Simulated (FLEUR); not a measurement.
Here is a FLEUR MaX-R8.1 (later development tree) calculation.

Contents of inp.xml:

```xml
<?xml version="1.0" encoding="UTF-8" standalone="no"?>
<fleurInput fleurInputVersion="0.39">
   <comment>
      In3Cu                                                                                               
   </comment>
   <calculationSetup>
      <cutoffs Kmax="4.1" Gmax="12.7" GmaxXC="12.7" numbands="0"/>
      <scfLoop itmax="60" minDistance="0.00001" maxIterBroyd="15" imix="Anderson" alpha="0.05" precondParam="0.0" spinf="2.0" sdNocoIR="T"/>
      <coreElectrons ctail="T" frcor="F" kcrel="0" coretail_lmax="0"/>
      <xcFunctional name="pbe" relativisticCorrections="F"/>
      <magnetism jspins="1"/>
      <soc l_soc="F" theta="0.0" phi="0.0" spav="F"/>
      <expertModes spex="0" secvar="F"/>
      <geometryOptimization l_f="F" forcealpha="1.0" forcemix="BFGS" epsdisp="0.00001" epsforce="0.00001"/>
      <ldaU l_linMix="F" mixParam="0.05" spinf="1.0"/>
   </calculationSetup>
   <cell>
      <bzIntegration valenceElectrons="82.0" mode="hist" fermiSmearingEnergy="0.00183747">
         <kPointListSelection listName="default-1"/>
         <!-- k-points included here -->
         <xi:include xmlns:xi="http://www.w3.org/2001/XInclude" href="kpts.xml"> </xi:include>
      </bzIntegration>
      <!-- symmetry operations included here -->
      <xi:include xmlns:xi="http://www.w3.org/2001/XInclude" href="sym.xml"> </xi:include>
      <bulkLattice scale="1.0">
         <bravaisMatrix>
            <row-1>    8.4712019103947682     0.0000000000000000     0.0000000000000000</row-1>
            <row-2>    0.0000000000000000     8.4712019103947682     0.0000000000000000</row-2>
            <row-3>    0.0000000000000000     0.0000000000000000     8.4712019103947682</row-3>
         </bravaisMatrix>
      </bulkLattice>
   </cell>
   <atomSpecies>
      <species name="Indium (In)" element="In" atomicNumber="49">
         <mtSphere radius="2.66" gridPoints="879" logIncrement="0.015"/>
         <atomicCutoffs lmax="10" lnonsphr="10"/>
         <electronConfig flipSpins="F">
            <coreConfig>(1s1/2) (2s1/2) (2p1/2) (2p3/2) (3s1/2) (3p1/2) (3p3/2) (3d3/2) (3d5/2)</coreConfig>
            <valenceConfig>(4s1/2) (4p1/2) (4p3/2) (5s1/2) (4d3/2) (4d5/2) (5p1/2) (5p3/2)</valenceConfig>
            <stateOccupation state="(5p1/2)" spinUp="0.166667" spinDown="0.166667"/>
            <stateOccupation state="(5p3/2)" spinUp="0.333333" spinDown="0.333333"/>
         </electronConfig>
         <energyParameters s="5" p="5" d="4" f="4"/>
         <lo type="SCLO" l="0" n="4" eDeriv="0"/>
         <lo type="SCLO" l="1" n="4" eDeriv="0"/>
         <lo type="SCLO" l="1" n="4" eDeriv="1"/>
         <lo type="SCLO" l="2" n="4" eDeriv="2"/>
         <lo type="SCLO" l="3" n="4" eDeriv="2"/>
      </species>
      <species name="Copper (Cu)" element="Cu" atomicNumber="29">
         <mtSphere radius="2.66" gridPoints="879" logIncrement="0.014"/>
         <atomicCutoffs lmax="10" lnonsphr="10"/>
         <electronConfig flipSpins="F">
            <coreConfig>(1s1/2) (2s1/2) (2p1/2) (2p3/2)</coreConfig>
            <valenceConfig>(3s1/2) (3p1/2) (3p3/2) (4s1/2) (3d3/2) (3d5/2)</valenceConfig>
            <stateOccupation state="(4s1/2)" spinUp="0.500000" spinDown="0.500000"/>
         </electronConfig>
         <energyParameters s="4" p="4" d="3" f="4"/>
         <lo type="SCLO" l="0" n="3" eDeriv="0"/>
         <lo type="SCLO" l="1" n="3" eDeriv="0"/>
         <lo type="SCLO" l="1" n="3" eDeriv="1"/>
         <lo type="SCLO" l="2" n="3" eDeriv="2"/>
         <lo type="SCLO" l="3" n="4" eDeriv="2"/>
      </species>
   </atomSpecies>
   <atomGroups>
      <atomGroup species="Indium (In)">
         <relPos label="                   1">1.000/2.000 1.000/2.000 .0000000000</relPos>
         <relPos label="                   2">1.000/2.000 .0000000000 1.000/2.000</relPos>
         <relPos label="                   3">.0000000000 1.000/2.000 1.000/2.000</relPos>
         <force calculate="T" relaxXYZ="TTT"/>
      </atomGroup>
      <atomGroup species="Copper (Cu)">
         <relPos label="                   4">.0000000000 .0000000000 .0000000000</relPos>
         <force calculate="T" relaxXYZ="TTT"/>
      </atomGroup>
   </atomGroups>
   <output dos="F" band="F" slice="F">
      <checks vchk="F" cdinf="F"/>
      <bandDOS minEnergy="-.5*Htr" maxEnergy="0.5*Htr" sigma="0.015" storeEVData="T"/>
      <vacuumDOS vacdos="F" integ="F" star="F" nstars="0" locx1="0.0" locy1="0.0" locx2="0.0" locy2="0.0" nstm="0" tworkf="0.0"/>
      <unfoldingBand unfoldBand="F" supercellX="1" supercellY="1" supercellZ="1"/>
      <plotting iplot="0" polar="F">
         <plot TwoD="T" vec1="  1.0  0.0  0.0" vec2="  0.0  1.0  0.0" vec3="  0.0  0.0  1.0" zero="  0.0  0.0  0.0" file="plot"/>
      </plotting>
      <chargeDensitySlicing numkpt="0" minEigenval="0.0" maxEigenval="0.0" nnne="0" pallst="F"/>
      <specialOutput eonly="F"/>
      <moessbauerParams electricFieldGradient="T" isomerShift="T" coreHyperfine="T" valenceHyperfine="T"/>
      <magneticCircularDichroism mcd="F" energyLo="-10.0" energyUp="0.0"/>
   </output>
  <!-- We include the file relax.xml here to enable relaxations (see documentation) -->
  <xi:include xmlns:xi="http://www.w3.org/2001/XInclude" href="relax.xml"> <xi:fallback/> </xi:include>
</fleurInput>
```

File crystal.txt:

```
In3Cu
&input cartesian=F /
4.4827670000  0.0000000000  0.0000000000
0.0000000000  4.4827670000  0.0000000000
0.0000000000  0.0000000000  4.4827670000
1.8897261246
1.0 1.0 1.0

4
49 0.5000000000  0.5000000000  0.0000000000
49 0.5000000000  0.0000000000  0.5000000000
49 0.0000000000  0.5000000000  0.5000000000
29 0.0000000000  0.0000000000  0.0000000000

&kpt div1=6 div2=6 div3=6 gamma=T /
```

Contents of inp.xml (bands):

```
<?xml version="1.0" encoding="UTF-8" standalone="no"?>
<fleurInput fleurInputVersion="0.39">
   <comment>
      In3Cu                                                                                               
   </comment>
   <calculationSetup>
      <cutoffs Kmax="4.1" Gmax="12.7" GmaxXC="12.7" numbands="0"/>
      <scfLoop itmax="60" minDistance="0.00001" maxIterBroyd="15" imix="Anderson" alpha="0.05" precondParam="0.0" spinf="2.0" sdNocoIR="T"/>
      <coreElectrons ctail="T" frcor="F" kcrel="0" coretail_lmax="0"/>
      <xcFunctional name="pbe" relativisticCorrections="F"/>
      <magnetism jspins="1"/>
      <soc l_soc="F" theta="0.0" phi="0.0" spav="F"/>
      <expertModes spex="0" secvar="F"/>
      <geometryOptimization l_f="F" forcealpha="1.0" forcemix="BFGS" epsdisp="0.00001" epsforce="0.00001"/>
      <ldaU l_linMix="F" mixParam="0.05" spinf="1.0"/>
   </calculationSetup>
   <cell>
      <bzIntegration valenceElectrons="82.0" mode="hist" fermiSmearingEnergy="0.00183747">
         <kPointListSelection listName="path-1"/>
         <!-- k-points included here -->
         <xi:include xmlns:xi="http://www.w3.org/2001/XInclude" href="kpts.xml"> </xi:include>
      </bzIntegration>
      <!-- symmetry operations included here -->
      <xi:include xmlns:xi="http://www.w3.org/2001/XInclude" href="sym.xml"> </xi:include>
      <bulkLattice scale="1.0">
         <bravaisMatrix>
            <row-1>    8.4712019103947682     0.0000000000000000     0.0000000000000000</row-1>
            <row-2>    0.0000000000000000     8.4712019103947682     0.0000000000000000</row-2>
            <row-3>    0.0000000000000000     0.0000000000000000     8.4712019103947682</row-3>
         </bravaisMatrix>
      </bulkLattice>
   </cell>
   <atomSpecies>
      <species name="Indium (In)" element="In" atomicNumber="49">
         <mtSphere radius="2.66" gridPoints="879" logIncrement="0.015"/>
         <atomicCutoffs lmax="10" lnonsphr="10"/>
         <electronConfig flipSpins="F">
            <coreConfig>(1s1/2) (2s1/2) (2p1/2) (2p3/2) (3s1/2) (3p1/2) (3p3/2) (3d3/2) (3d5/2)</coreConfig>
            <valenceConfig>(4s1/2) (4p1/2) (4p3/2) (5s1/2) (4d3/2) (4d5/2) (5p1/2) (5p3/2)</valenceConfig>
            <stateOccupation state="(5p1/2)" spinUp="0.166667" spinDown="0.166667"/>
            <stateOccupation state="(5p3/2)" spinUp="0.333333" spinDown="0.333333"/>
         </electronConfig>
         <energyParameters s="5" p="5" d="4" f="4"/>
         <lo type="SCLO" l="0" n="4" eDeriv="0"/>
         <lo type="SCLO" l="1" n="4" eDeriv="0"/>
         <lo type="SCLO" l="1" n="4" eDeriv="1"/>
         <lo type="SCLO" l="2" n="4" eDeriv="2"/>
         <lo type="SCLO" l="3" n="4" eDeriv="2"/>
      </species>
      <species name="Copper (Cu)" element="Cu" atomicNumber="29">
         <mtSphere radius="2.66" gridPoints="879" logIncrement="0.014"/>
         <atomicCutoffs lmax="10" lnonsphr="10"/>
         <electronConfig flipSpins="F">
            <coreConfig>(1s1/2) (2s1/2) (2p1/2) (2p3/2)</coreConfig>
            <valenceConfig>(3s1/2) (3p1/2) (3p3/2) (4s1/2) (3d3/2) (3d5/2)</valenceConfig>
            <stateOccupation state="(4s1/2)" spinUp="0.500000" spinDown="0.500000"/>
         </electronConfig>
         <energyParameters s="4" p="4" d="3" f="4"/>
         <lo type="SCLO" l="0" n="3" eDeriv="0"/>
         <lo type="SCLO" l="1" n="3" eDeriv="0"/>
         <lo type="SCLO" l="1" n="3" eDeriv="1"/>
         <lo type="SCLO" l="2" n="3" eDeriv="2"/>
         <lo type="SCLO" l="3" n="4" eDeriv="2"/>
      </species>
   </atomSpecies>
   <atomGroups>
      <atomGroup species="Indium (In)">
         <relPos label="                   1">1.000/2.000 1.000/2.000 .0000000000</relPos>
         <relPos label="                   2">1.000/2.000 .0000000000 1.000/2.000</relPos>
         <relPos label="                   3">.0000000000 1.000/2.000 1.000/2.000</relPos>
         <force calculate="T" relaxXYZ="TTT"/>
      </atomGroup>
      <atomGroup species="Copper (Cu)">
         <relPos label="                   4">.0000000000 .0000000000 .0000000000</relPos>
         <force calculate="T" relaxXYZ="TTT"/>
      </atomGroup>
   </atomGroups>
   <output dos="F" band="T" slice="F">
      <checks vchk="F" cdinf="F"/>
      <bandDOS minEnergy="-.5*Htr" maxEnergy="0.5*Htr" sigma="0.015" storeEVData="T"/>
      <vacuumDOS vacdos="F" integ="F" star="F" nstars="0" locx1="0.0" locy1="0.0" locx2="0.0" locy2="0.0" nstm="0" tworkf="0.0"/>
      <unfoldingBand unfoldBand="F" supercellX="1" supercellY="1" supercellZ="1"/>
      <plotting iplot="0" polar="F">
         <plot TwoD="T" vec1="  1.0  0.0  0.0" vec2="  0.0  1.0  0.0" vec3="  0.0  0.0  1.0" zero="  0.0  0.0  0.0" file="plot"/>
      </plotting>
      <chargeDensitySlicing numkpt="0" minEigenval="0.0" maxEigenval="0.0" nnne="0" pallst="F"/>
      <specialOutput eonly="F"/>
      <moessbauerParams electricFieldGradient="T" isomerShift="T" coreHyperfine="T" valenceHyperfine="T"/>
      <magneticCircularDichroism mcd="F" energyLo="-10.0" energyUp="0.0"/>
   </output>
  <!-- We include the file relax.xml here to enable relaxations (see documentation) -->
  <xi:include xmlns:xi="http://www.w3.org/2001/XInclude" href="relax.xml"> <xi:fallback/> </xi:include>
</fleurInput>
```

Potentials or basis: all-electron, FLAPW.

Command:

```bash
$ inpgen -f crystal.txt -profile fastHighL
$ # inp.xml edited to the form shown
$ fleur_MPI
$ fleur_MPI   # second run, on inp.xml (bands)
```

(1) Estimate the band gap along the path.

Results:

(1) none (metal or under the smearing width).

Caveat: spin-orbit coupling is left out, which moves the levels of the heavy elements.

Run time: the PBE band structure behind this (4 atoms in its input) took 2.3 min (wall time) on one thread of Intel Xeon Platinum 8488C (Sapphire Rapids). Launch command: `inpgen -f crystal.txt -profile fastHighL; fleur_MPI; fleur_MPI (bands)`. The host was shared, so the time is rough.
